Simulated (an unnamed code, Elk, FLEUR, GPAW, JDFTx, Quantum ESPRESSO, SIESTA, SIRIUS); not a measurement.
# PbF2: 9 runs at one level of theory

```xyz
3
Lattice="0.0000 2.9637 2.9637 2.9637 0.0000 2.9637 2.9637 2.9637 0.0000" Properties=species:S:1:pos:R:3 pbc="T T T"
Pb    0.0000    0.0000    0.0000
F     4.4455    4.4455    4.4455
F     1.4818    1.4818    1.4818
```

Alike in all runs: task band structure; functional PBEsol; k mesh 8 × 8 × 8; occupations fermi-dirac, width 0.05 eV; no spin polarisation; no spin-orbit coupling. Pressure is positive in compression and, in plane waves, holds the error of the finite cutoff, which the unnamed code's Pulay term estimates and takes out. Gaps are the smaller of the mesh's and the band path's.

```tsv
program and potentials	plane-wave cutoff (eV)	notes	band gap (eV)	pressure (GPa)
unnamed code, PAW datasets made for the crystal	280	-	4.30	-1.06
SIRIUS, all-electron FP-LAPW, apw+lo standard	-	-	4.32	-
JDFTx, PseudoDojo-SR-PBEsol-0.4.1-standard with smoothed tails	1143	-	4.32	-
Quantum ESPRESSO, GBRV 1.5 PBEsol	612	-	?	?
unnamed code, all-electron LAPW, scalar-relativistic	-	-	4.30	-1.06
GPAW, PAW data sets generated for this functional	800	-	4.23	-2.47
FLEUR, all-electron, FLAPW	-	-	4.31	-
Elk, all-electron APW+lo	-	-	4.31	-
SIESTA, files PseudoDojo sr-pbesol-0.4.1-standard, DZP (energy shift 0.003 Ry; two zetas on semicore shells)	-	atomic basis	4.25	-0.93
```

Q: Estimate from the other rows what the run with Quantum ESPRESSO, GBRV 1.5 PBEsol gave.

A: Band gap 4.31 eV; pressure -1.35 GPa. The other rows, which needn't bracket it: band gap 4.23 to 4.32; pressure -2.47 to -0.93.

Run times (inputs of 3 atoms): PBEsol band structure in the unnamed code (2 runs), 6.2 to 8.1 s each on 2 threads. Each time covers all that its run computed. The hosts were shared, and the unnamed code was a development build. Quantum ESPRESSO was version 7.5.
